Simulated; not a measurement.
**CrCuO2: magnetic orders on one cell**

Aim: on the cell as deposited in COD of CrCuO2, held fixed, start PBE from several patterns of moments and compare where they end.

Program: an electronic-structure code. Level of theory: DFT, PBE, plane waves, PAW. These are calculated values, not measurements.

## 1. The starting structure

The structure is hexagonal, space group P6_3/mmc (No. 194). Conventional cell: a = 2.974 Å, b = 2.974 Å, c = 11.400 Å, α = 90.00°, β = 90.00°, γ = 120.00°. Around Cr (site symmetry -3m) lie 6 O at 1.99 Å. Cu (site symmetry -6m2) has 2 O at 1.85 Å as nearest neighbours. O (site symmetry 3m) has 1 Cu at 1.85 Å and 3 Cr at 1.99 Å as nearest neighbours.

Coordinates:

```
Cr Cu O
1.0
     2.97400    0.00000    0.00000
    -1.48700    2.57556    0.00000
     0.00000    0.00000   11.40000
Cr Cu O
2 2 4
Cartesian
  0.0000 0.0000 0.0000
  0.0000 0.0000 5.7000
  0.0000 1.7170 2.8500
  1.4870 0.8585 8.5500
  0.0000 1.7170 1.0043
  1.4870 0.8585 6.7043
  0.0000 1.7170 4.6957
  1.4870 0.8585 10.3957
```

## 2. Start: parallel

File input.yaml:

```yaml
crystal:
  lattice:
    - [2.974, 0.0, 0.0]
    - [-1.487, 2.57555955, 0.0]
    - [0.0, 0.0, 11.4]
  atoms:
    - { symbol: Cr, position: [0.0, 0.0, 0.0], spin: 3.0 }
    - { symbol: Cr, position: [0.0, 0.0, 0.5], spin: 3.0 }
    - { symbol: Cu, position: [0.33333333, 0.66666667, 0.25] }
    - { symbol: Cu, position: [0.66666667, 0.33333333, 0.75] }
    - { symbol: O, position: [0.33333333, 0.66666667, 0.0881] }
    - { symbol: O, position: [0.66666667, 0.33333333, 0.5881] }
    - { symbol: O, position: [0.33333333, 0.66666667, 0.4119] }
    - { symbol: O, position: [0.66666667, 0.33333333, 0.9119] }
  symmetry: { tolerance: 0.0003 }
hamiltonian:
  xc: pbe
  pseudopotentials: { kind: paw }
basis:
  ecutwfc: 420
magnetization:
  spin_polarized: true
scf:
  occupations: { method: fermi_dirac, width: 0.05 }
kpoints:
  mp_grid: { grid: [11, 11, 3], shift: [0, 0, 0] }
output:
  forces: true
  stress: true
  eigenvalues: true
```

The run is started by

```console
$ dft run input.yaml --threads 2 --pin off --max-ram 5120MiB --backend cpu --events-out ev --progress --plain --runs-dir out
```

## 3. Start: signs +−

Edit input.yaml of step 2 so:

```diff
@@ -7,3 +7,3 @@
     - { symbol: Cr, position: [0.0, 0.0, 0.0], spin: 3.0 }
-    - { symbol: Cr, position: [0.0, 0.0, 0.5], spin: 3.0 }
+    - { symbol: Cr, position: [0.0, 0.0, 0.5], spin: -3.0 }
     - { symbol: Cu, position: [0.33333333, 0.66666667, 0.25] }
@@ -30 +30,5 @@
   eigenvalues: true
+  write_density: true
+  write_potential: true
+  elf: true
+  volumetric_format: npy
```

## 4. Start: no spin

Edit input.yaml of step 3 so:

```diff
@@ -6,4 +6,4 @@
   atoms:
-    - { symbol: Cr, position: [0.0, 0.0, 0.0], spin: 3.0 }
-    - { symbol: Cr, position: [0.0, 0.0, 0.5], spin: -3.0 }
+    - { symbol: Cr, position: [0.0, 0.0, 0.0] }
+    - { symbol: Cr, position: [0.0, 0.0, 0.5] }
     - { symbol: Cu, position: [0.33333333, 0.66666667, 0.25] }
@@ -21,3 +21,3 @@
 magnetization:
-  spin_polarized: true
+  spin_polarized: false
 scf:
```

Before running it: what results should come out? Wanted: for each run, start; moments at the end; net moment; above the lowest; pressure.

As calculated:

Signs and moments follow the atoms Cr1, Cr2; moments are those inside the atoms' spheres.

| start | moments at the end (μB) | net moment (μB/cell) | above the lowest (meV/atom) | gap on the mesh (eV) | pressure (GPa) |
| --- | --- | --- | --- | --- | --- |
| parallel | +2.40, +2.40 | 6.00 | 0.6 | 1.18 | 4.0 |
| signs +− | +2.39, -2.39 | 0.00 | 0.0 | 1.29 | 3.9 |
| no spin | none | 0.00 | 335.2 | 0.00 | -3.8 |

What this shows: The lowest end, reached from «signs +−», has moments +2.39, -2.39 μB; the next state with moments, from «parallel», lies 0.6 meV/atom higher, too little to settle the order. Letting moments form gains 335 meV/atom against the run without spin. A gap opens in «parallel», «signs +−» alone. The lowest state stands under 3.9 GPa at this fixed cell, so relaxing could change the energy differences. Only collinear patterns that fit this cell were tried.

Cost: 3 timed runs behind this (inputs of 8 atoms) needed 3.4 to 11 s of wall time each, on 2 threads of Intel Xeon 6975P-C (Granite Rapids). The hosts were shared with other jobs. The program was a development build.
